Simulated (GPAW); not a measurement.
A run of GPAW 26.7.0 is set up as follows.

run.py

```python
from ase import Atoms
from ase.calculators.mixing import SumCalculator
from ase.filters import FrechetCellFilter
from ase.io import write
from ase.optimize import BFGS
from dftd3.ase import DFTD3
from gpaw import GPAW, PW, setup_paths

setup_paths.insert(0, '.')

atoms = Atoms(['Si', 'Si'],
              cell=[[0.0, 2.7218511865, 2.7218511865],
                    [2.7218511865, 0.0, 2.7218511865],
                    [2.7218511865, 2.7218511865, 0.0]],
              scaled_positions=[[0.5, 0.5, 0.5],
                                [0.75, 0.75, 0.75]],
              pbc=True)

calc = GPAW(mode=PW(600),
            xc='PBEsol',
            kpts={'size': (8, 8, 8), 'gamma': True},
            occupations={'name': 'fermi-dirac', 'width': 0.05},
            nbands=11,
            convergence={'density': 1e-05, 'forces': 0.0001},
            maxiter=150,
            txt='gpaw.txt')
atoms.calc = SumCalculator([calc, DFTD3(method='pbesol', damping='d3zero')])
opt = BFGS(FrechetCellFilter(atoms), trajectory='relax.traj', logfile='-')
done = opt.run(fmax=0.02, steps=60)
calc.write('gs.gpw')
write('result.traj', atoms)
print('Converged:', done)
print('Cell:', atoms.cell.cellpar().round(4))
print('Volume:', round(atoms.get_volume(), 4))
print(atoms.get_scaled_positions().round(5))
```

Potentials or basis: PAW data sets generated in the run's folder for this functional, pw.

Command:

```sh
$ gpaw-setup -f PBEsol Si
$ OMP_NUM_THREADS=1 python run.py
```

**Question.** Predict the dispersion energy per atom.

**Answer.** -0.120 eV.

**Question.** Predict the relaxed cell.

**Answer.** a = 3.837 Å, b = 3.837 Å, c = 3.837 Å, α = 60.00°, β = 60.00°, γ = 60.00°.

**Question.** Estimate the space group after relaxing (to 0.05 Å).

**Answer.** Fd-3m (No. 227).

**Question.** Predict the band gap on the k mesh.

**Answer.** 0.50 eV, indirect (least direct gap 2.52 eV).

Final structure:
```yaml
crystal:
  lattice:
    - [0.00000, 2.71284, 2.71284]
    - [2.71284, 0.00000, 2.71284]
    - [2.71284, 2.71284, 0.00000]
  atoms:
    - { symbol: Si, position: [0.50000, 0.50000, 0.50000] }
    - { symbol: Si, position: [0.75000, 0.75000, 0.75000] }
```

Caveat: the real-space grid changes only in steps as the cell moves. As with any semilocal functional, this PBEsol gap is likely too small.

Time and hardware: the PBEsol+D3 cell relaxation behind this (2 atoms in its input) took 53 s of wall time on one thread of Intel Xeon at 2.5 GHz (Skylake/Cascade Lake). The host was shared with other jobs, which can slow a run.
